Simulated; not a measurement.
## Several inputs for Rb₂WS₄

Cell: an entry of the Crystallography Open Database (COD), atoms as given.

```xyz
28
Lattice="9.6254 0.0000 0.0000 0.0000 7.0218 0.0000 0.0000 0.0000 12.3761" Properties=species:S:1:pos:R:3 pbc="T T T"
Rb    4.4335    1.7554    2.0734
Rb    0.3792    5.2664    8.2614
Rb    9.2462    1.7554    4.1147
Rb    5.1919    5.2664   10.3027
Rb    6.3438    1.7554    7.5414
Rb    8.0943    5.2664    1.3533
Rb    1.5311    1.7554   11.0228
Rb    3.2816    5.2664    4.8347
W     2.3795    1.7554    7.0825
W     2.4332    5.2664    0.8944
W     7.1922    1.7554   11.4817
W     7.2459    5.2664    5.2936
S     2.7652    1.7554    4.9460
S     2.0475    5.2664   11.1340
S     7.5779    1.7554    1.2421
S     6.8602    5.2664    7.4301
S     3.3086    7.0075    7.9711
S     1.5041    0.0143    1.7830
S     8.1213    3.5252   10.5931
S     6.3168    3.4966    4.4050
S     6.3168    0.0143    4.4050
S     8.1213    7.0075   10.5931
S     1.5041    3.4966    1.7830
S     3.3086    3.5252    7.9711
S     0.2165    1.7554    7.5125
S     4.5962    5.2664    1.3245
S     5.0292    1.7554   11.0516
S     9.4089    5.2664    4.8636
```

Atoms are numbered from 1 in the order listed; like atoms form one site, named after its first atom.

Reference run. The numbers come from a DFT calculation (PBE, plane waves and PAW, scalar-relativistic, 420 eV cutoff, Γ-centred 3×4×3 k-points, Fermi–Dirac smearing 0.02 eV).

It gives V_zz (10²¹ V/m²) W 3.59 (η 0.39), Rb1 -2.50 (η 0.27), S25 0.78 (η 0.08), among others. Each of these runs changes the input as listed (caps on SCF iterations aside):

A. basis.ecutrho_ratio: not typed → 8; total_charge: not typed → -1; hamiltonian.hubbard: not typed → {sites: [{species: W, l: d, u_eff: 6.0}], double_counting: fll}
B. kpoints.mp_grid.kspacing: not typed → 0.3

**Question.** Which of these changes matter for the gradients?

**Answer.** 

```tsv
run	W V_zz (η)	Rb1 V_zz (η)	S25 V_zz (η)	largest change of a gradient tensor, all atoms	note
A	-11.14 (0.23)	-2.59 (0.28)	1.06 (0.77)	9.98	converged; cell charge -1 on a uniform background; no gap left; on W the largest value lies along another axis; odd number of electrons without spin polarisation
B	–	–	–	–	refused: invalid value for `kpoints.mp_grid.kspacing`: mutually exclusive with `grid` — set one or the other
```

Run A moves a gradient tensor by up to 9.98, on W (V_zz from 3.59 to -11.14). Run B holds both a mesh and a spacing.

Run A changes basis.ecutrho_ratio, total_charge, hamiltonian.hubbard together, so the table can't tell their shares apart.

On the reference run: The largest force is 0.7 eV/Å, so the atoms aren't at the calculated equilibrium and relaxing them would move these values. Without spin–orbit coupling the gradients at and beside W can be off by some per cent, at some sites by more.
